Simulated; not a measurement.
The system is SrCo2P2.

```xyz
5
Lattice="-1.8970 1.8970 5.8050 1.8970 -1.8970 5.8050 1.8970 1.8970 -5.8050" Properties=species:S:1:pos:R:3 pbc="T T T"
Sr    0.0000    0.0000    0.0000
Co    1.8970    0.0000    2.9025
Co    0.0000    1.8970    2.9025
P     0.0000    0.0000    7.5175
P     0.0000    0.0000    4.0925
```

Base run:

- Program: an electronic-structure code
- Functional: PBEsol
- Potentials or basis: built-in PAW
- Cutoff: 420 eV (not typed: the program's choice for these potentials)
- k mesh: 10 × 10 × 10
- Occupations: fermi-dirac, width 0.05 eV
- Spin: no spin polarisation

Its results: band gap on the k mesh none (metal or under the smearing width); pressure -7.2 GPa; largest force 0.748 eV/Å.

Problem. The run is repeated on the same cell with these changes: spin from no spin polarisation to collinear spin, antiferromagnetic start. What comes out?

Solution. Band gap on the k mesh none (metal or under the smearing width); pressure -7.0 GPa; net moment -0.65 μB per cell; site moments Sr -0.00; Co -0.33; P +0.00 μB; largest force 0.851 eV/Å.

Caveats: the PAW data sets come from PBE, with cores solved anew for the run's functional, which leaves a small shift of forces and pressure; the starting moments weren't kept (some runs).

Of two timed runs behind this (PBEsol single point; inputs of 5 atoms), the shorter took 23 s of wall time and the longer 1.7 min, on one thread of Intel Xeon at 2.3 GHz. Launch command: `dft run input.yaml --threads 1 --pin off --max-ram 3584MiB --backend cpu --events-out ev --progress --plain --runs-dir out`. The hosts were shared with other jobs. The program was a development build.
